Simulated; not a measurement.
# How far is PAW off for Tm?

```
Tm
1.0
    -1.97055    1.97055    1.97055
     1.97055   -1.97055    1.97055
     1.97055    1.97055   -1.97055
Tm
1
Cartesian
  0.0000 0.0000 0.0000
```

The conventional cell has a = 3.941 Å, b = 3.941 Å, c = 3.941 Å, α = 90.00°, β = 90.00°, γ = 90.00°. Tm (atom 1) has 8 Tm at 3.41 Å as nearest neighbours.

Structure from Materials Project entry mp-10661 (possibly hypothetical), not relaxed further.

Spin polarisation is left out, and whether a magnetic state lies lower isn't shown here. Semilocal functionals without U also describe localised f shells poorly.

No spin–orbit coupling, which matters for the heavy atoms here.

All numbers are computed: DFT, r2SCAN, PAW with the program's default frozen-core files, scalar-relativistic; DFT, r2SCAN, all-electron LAPW, scalar-relativistic.

For PAW: a Γ-centred 12×12×12 k mesh, Fermi–Dirac smearing of 0.08 eV, cutoff 500 eV, no spin polarisation; the PAW files were made with PBE, and the program remakes their frozen cores for this functional. LAPW targets a basis error of 0.5 meV/atom. The runs share mesh, smearing and spin set-up. Plane-wave (PAW) pressures include the program's estimate of the Pulay term.

Stress and pressure are positive in compression.

Levels count from the Fermi level.

PAW results:

```csv
quantity,PAW
pressure (GPa),2.26
highest filled level at P (eV),-0.104
lowest empty level at P (eV),0.648
highest filled level at N (eV),-0.095
lowest empty level at N (eV),1.298
highest filled level at Γ (eV),-0.255
lowest empty level at Γ (eV),3.471
```

Q: What does LAPW (all electrons) give for the same quantities?

A: 
```
                      quantity    LAPW
                pressure (GPa)    2.28
highest filled level at P (eV)  -0.103
  lowest empty level at P (eV)   0.645
highest filled level at N (eV)  -0.095
  lowest empty level at N (eV)   1.294
highest filled level at Γ (eV)  -0.254
  lowest empty level at Γ (eV)   3.468
```

Time and hardware: of two timed runs behind this, the shorter took 11 s of wall time and the longer 13 s, on one thread (processor not recorded). The program was a development build.
